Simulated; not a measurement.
A run of the program is set up as follows.

input.yaml

```yaml
crystal:
  lattice:
    - [0.0, 2.8445, 2.8445]
    - [2.8445, 0.0, 2.8445]
    - [2.8445, 2.8445, 0.0]
  atoms:
    - { symbol: S, position: [0.0, 0.0, 0.0] }
    - { symbol: Li, position: [0.75, 0.75, 0.75] }
    - { symbol: Li, position: [0.25, 0.25, 0.25] }
hamiltonian:
  xc: lda
  pseudopotentials: { kind: paw }
kpoints:
  mp_grid: { grid: [6, 6, 6] }
scf:
  occupations: { method: fixed }
phonons:
  method: dfpt
  dielectric: true
  rigid_motions: translations
```

Potentials or basis: built-in PAW.

The run is started by

```console
$ dft run input.yaml --threads 2 --pin off --max-ram 5632MiB --backend cpu --events-out ev --progress --plain --runs-dir out
```

(1) Predict the electronic dielectric tensor (diagonal).

(2) Estimate the Born charges (mean of the diagonal).

(3) Estimate the highest phonon frequency at Γ, LO-TO splitting left out.

## Answers

(1) 3.96.

(2) S -1.88; Li +0.94 e.

(3) 368 cm⁻¹.

Cost: the LDA phonon run behind this needed 9.7 s on 2 threads of Intel Xeon Platinum 8175M (Skylake/Cascade Lake), with a peak memory of 0.43 GiB. The host was shared with other jobs. The program was a development build.
